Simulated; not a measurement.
Input and command of a calculation (plane waves; scalar-relativistic PAW potentials unless the input names others):

```yaml
crystal:
  lattice:
    - [1.9442986176, 1.1225413302, 6.9659]
    - [-1.9442986176, 1.1225413302, 6.9659]
    - [0.0, -2.2450826605, 6.9659]
  atoms:
    - { symbol: Sr, position: [0.2308, 0.2308, 0.2308] }
    - { symbol: Sr, position: [0.7692, 0.7692, 0.7692] }
    - { symbol: "N", position: [0.5578614823, 0.4421385177, 0.5] }
    - { symbol: Cl, position: [0.0, 0.0, 0.0] }
basis:
  ecutwfc: 420
kpoints:
  mp_grid: { grid: [9, 9, 9] }
hamiltonian:
  xc: pbe
scf:
  occupations: { method: gaussian, width: 0.02 }
  max_iter: 75
output:
  forces: true
  eigenvalues: true
  stress: true
ENCUT: 400
```

```bash
dft run input.yaml --threads 1 --pin off --max-ram 1331MiB --backend cpu --events-out ev --progress --plain --runs-dir out
```

What is wrong with this input?

The program refuses it, because of a keyword of another program (ENCUT: not typed → 400). Without that key it is accepted.

Abridged log:
```
Error: YAML parse error: error: line 24 column 1: unknown field `ENCUT`, expected one of crystal, accuracy, basis, kpoints, hamiltonian, magnetization, projection, total_charge, correlation, batch, efield, external_charges, scf, relax, neb, saddle, md, ramp, phonons, dielectric, real_time, elastic, magnetic_configurations, gw, evaluate, workflow, output, checkpoint, execution
  --> <input>:24:1
   |
22 |   eigenvalues: true
23 |   stress: true
24 | ENCUT: 400
   | ^ unknown field `ENCUT`, expected one of crystal, accuracy, basis, kpoints, hamiltonian, magnetization, projection, total_charge, correlation, batch, efield, external_charges, scf, relax, neb, saddle, md, ramp, phonons, dielectric, real_time, elastic, magnetic_configurations, gw, evaluate, workflow, output, checkpoint, execution
```